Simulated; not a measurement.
# A family in space group Pm-3m

Level of theory: DFT, PBE, all-electron LAPW, scalar-relativistic.

All cells have space group Pm-3m and are held fixed (conventional cell and sites). Prototypes and MP cells are computed structures that needn't be known or stable phases of these compounds. Gaps are the smallest over the k mesh and a high-symmetry path; Bader charges come from PAW runs of the same cells. Open d or f shells run without spin or U come out metallic where the real compound may not be. Semilocal functionals give too small gaps and can close them; gaps under 0.4 eV may also close off the mesh. Rows with a moment start ferromagnetic; other orders may lie lower, and can open a gap.

Spin–orbit coupling is left out, though it moves levels of the heavy atoms by tenths of an eV or more.

Ca3SnO: a = 4.83 Å, b = 4.83 Å, c = 4.83 Å; Ca 3c (0.000 0.500 0.500), Sn 1a (0.000 0.000 0.000), O 1b (0.500 0.500 0.500); 5×5×5 mesh, smearing 0.02 eV, COD 1525461, reported
SrTiO3: a = 3.90 Å, b = 3.90 Å, c = 3.90 Å; Sr 1a (0.000 0.000 0.000), Ti 1b (0.500 0.500 0.500), O 3c (0.000 0.500 0.500); 7×7×7 mesh, smearing 0.05 eV, COD 7212245, reported
NaTaO3: a = 3.93 Å, b = 3.93 Å, c = 3.93 Å; Na 1a (0.000 0.000 0.000), Ta 1b (0.500 0.500 0.500), O 3c (0.500 0.500 0.000); 5×5×5 mesh, smearing 0.03 eV, COD 1542125, reported
LaMnO3: a = 3.88 Å, b = 3.88 Å, c = 3.88 Å; La 1a (0.000 0.000 0.000), Mn 1b (0.500 0.500 0.500), O 3c (0.500 0.500 0.000); 8×8×8 mesh, smearing 0.05 eV, COD 1542145, reported, may be off
BaFeO3: a = 4.02 Å, b = 4.02 Å, c = 4.02 Å; Ba 1a (0.000 0.000 0.000), Fe 1b (0.500 0.500 0.500), O 3c (0.500 0.500 0.000); 7×7×7 mesh, smearing 0.03 eV, COD 4124844, reported, may be off
Sr3SnO: a = 5.12 Å, b = 5.12 Å, c = 5.12 Å; Sr 3c (0.000 0.500 0.500), Sn 1a (0.000 0.000 0.000), O 1b (0.500 0.500 0.500); 5×5×5 mesh, smearing 0.01 eV, COD 1530998, reported, may be off

```tsv
compound	P (GPa)	gap (eV)	cell moment (μB)	Bader charges (e)
Ca3SnO	0.3	none	unpolarised run	Ca +1.30, Sn -2.38, O -1.53
NaTaO3	7.3	2.42	unpolarised run	Na +0.89, Ta +2.95, O -1.28
LaMnO3	3.0	none	3.7	La +2.08, Mn +1.68, O -1.25
BaFeO3	-5.9	none	3.9	Ba +1.56, Fe +1.70, O -1.09
Sr3SnO	1.4	none	unpolarised run	Sr +1.27, Sn -2.29, O -1.51
```

Question: Predict the row of SrTiO3 (no spin polarisation).

Answer: P (GPa): 4.3, gap (eV): 1.88, Bader charges (e): Sr +1.59, Ti +2.24, O -1.28.

Timing: 12 timed runs behind this (inputs of 5 atoms) took 17 to 80 s of wall time each (median 39 s), on 2 threads of Arm Neoverse V1 (where recorded). Some hosts were shared, so the times are rough. The program was a development build.
